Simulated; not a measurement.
## Strain and the gap of CdAs2 (I4_122)

A 6-atom cell of CdAs2 (I4_122) from a materials database, relaxed with r2SCAN in a plane-wave code. It is tetragonal, I4_122 (No. 98); a = 8.050 Å, c = 4.709 Å in the conventional setting, 25.43 Å³ an atom. Around Cd lie 4 As at 2.72 Å; around As lie 2 As at 2.44 Å and 2 Cd at 2.72 Å.

The axes x, y and z are those of this cell:
```
CELL_PARAMETERS angstrom
-4.02523 4.02523 2.35432
4.02523 -4.02523 2.35432
4.02523 4.02523 -2.35432
ATOMIC_POSITIONS crystal
Cd 0.75000 0.25000 0.50000
Cd 0.00000 0.00000 0.00000
As 0.37500 0.56292 0.68792
As 0.31292 0.12500 0.68792
As 0.87500 0.68708 0.31208
As 0.43708 0.62500 0.31208
```

Unstrained: The r2SCAN gap is indirect, 0.621 eV (M to Γ), below the direct gap of 1.179 eV at M. The lowest empty level at Γ–Z (0.97 of the way from Γ) lies only 12 meV higher, so the place of the conduction bottom isn't settled. With HSE06 the valence top lies at M and the conduction bottom at Γ, 0.917 eV higher; the smallest vertical gap, at M, is 1.489 eV. The lowest empty level at Γ–Z (0.97 of the way from Γ) lies only 17 meV higher, so the place of the conduction bottom isn't settled. Meshes: r2SCAN 6×6×6, HSE06 4×4×4. Strains are changes of length per length, and xy shears are angles. After each strain the atoms were relaxed again with r2SCAN in this cell and within any symmetry left, so distortions that break it or need a larger cell weren't tested; points keep the names that they have in the unstrained zone. No spin polarisation and no zero-point or thermal motion.

Changes of the least gap in eV (an overlap counts as a negative gap):
```csv
strain,volume change (%),space group,r2SCAN,HSE06,"energy rise, r2SCAN (meV/atom)"
isotropic -2.82 % on every length,-8.2,I4_122,+0.201,+0.227,28.7
"xy shear, engineering strain (angle) -4.21 %",0.0,F222,-0.010,-0.011,4.8
uniaxial -2.01 % along y,-2.0,I2_12_12_1,-0.033,-0.031,1.7
```

Isotropic -2.82 % on every length. HSE06: the gap goes from 0.917 to 1.144 eV (+0.227 eV). Stress change with r2SCAN, compression positive: xx +4.42, yy +4.42, zz +5.59 GPa. For HSE06, dE_g/d ln V = -2.6 eV over this step.

Xy shear, engineering strain (angle) -4.21 %. HSE06: the gap goes from 0.917 to 0.906 eV (-0.011 eV). Stress change with r2SCAN, compression positive: xx +0.05, yy +0.05, zz +0.08, xy +1.43 GPa.

Uniaxial -2.01 % along y, other directions held. HSE06: the gap goes from 0.917 to 0.886 eV (-0.031 eV). Stress change with r2SCAN, compression positive: xx +0.83, yy +1.08, zz +0.72 GPa.

The runs are scalar-relativistic, without spin-orbit coupling.

The meshes of the hybrids are coarse, so their gaps aren't converged to the digits shown.

Wall-clock times with 6 atoms in the input: r2SCAN single point (4 runs), 17 to 34 s each; HSE06 single point (4 runs), 2.9 to 3.8 min each. They ran on 4 threads of Arm Neoverse V1. Launch command: `dft run input.yaml --threads 4 --pin off --max-ram 4608MiB --backend cpu --events-out ev --progress --plain --runs-dir out`. Each time covers all that its run computed. The hosts were shared with other jobs. The program was a development build.
